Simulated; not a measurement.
Input and command of a calculation (plane waves; scalar-relativistic PAW potentials unless the input names others):

```yaml
crystal:
  lattice:
    - [5.2965850066, 0.0, 0.0]
    - [-2.6482925033, 4.586977169, 0.0]
    - [0.0, 0.0, 4.5687106922]
  atoms:
    - { symbol: Co, position: [0.0, 0.5, 0.0] }
    - { symbol: Co, position: [0.5, 0.5, 0.0] }
    - { symbol: Co, position: [0.5, 0.0, 0.0] }
    - { symbol: Sn, position: [0.6666666667, 0.3333333333, 0.5] }
    - { symbol: Sn, position: [0.3333333333, 0.6666666667, 0.5] }
    - { symbol: Sn, position: [0.0, 0.0, 0.0] }
basis:
  ecutwfc: 420
kpoints:
  mp_grid: { grid: [12, 12, 12] }
hamiltonian:
  xc: pbe
scf:
  occupations: { method: gaussian, width: 0.15 }
  max_iter: 1
output:
  forces: true
  eigenvalues: true
  stress: true
```

```bash
dft run input.yaml --threads 2 --pin off --max-ram 5120MiB --backend cpu --events-out ev --progress --plain --runs-dir out
```

Abridged log:
```
Basis set: ecut = 420 eV, 2193 PW (Γ), exchange–correlation on 72×72×64 points (8 copies of the dense FFT grid, shifted against one another)
Bands: 56, of which v1, the nominal top of the filled ones, is band 47 counted from 1 (46 counted from 0)
Symmetry: 24 space group operations
k-points: 133 of 1728
SCF iter   1: F=—  HF=-33451.225539 eV  |F-HF|=—  |Δ(HF+E_count)|=         —  Δρ=9.34e-3  dr2=8.89e-2  ethr=1.77e-3  ⟨swp⟩=5.3  Hψ=71840  notcnv=0
```

What should be changed?

The fault is too few SCF iterations (scf.max_iter: not typed → 1, the first being the value of the sound run). Setting it back cures it. The log, from which this was withheld above, says: «Error: did not converge after 1 iterations: dr2 = 8.89e-2 (threshold 1.00e-7), under the density mixer `msr1`, which `scf.mixing.algorithm: auto` chose by the deck's other keys (type `scf.mixing.algorithm: msr1` to keep it); raise `scf.max_iter`, which need not help a stalled SCF, or adjust the mixing (`scf.mixing`) or, under a smearing, its width (`scf.occupations.width` …» The run stopped without converging. A reference run from the same start on usual settings converged with pressure -7.37 GPa, largest force 0.000 eV/Å, no gap on the mesh.

Time: 19 s on 2 threads of Intel(R) Xeon(R) Processor @ 2.50GHz (Skylake/Cascade Lake), with other jobs on the host, peak memory 0.79 GiB.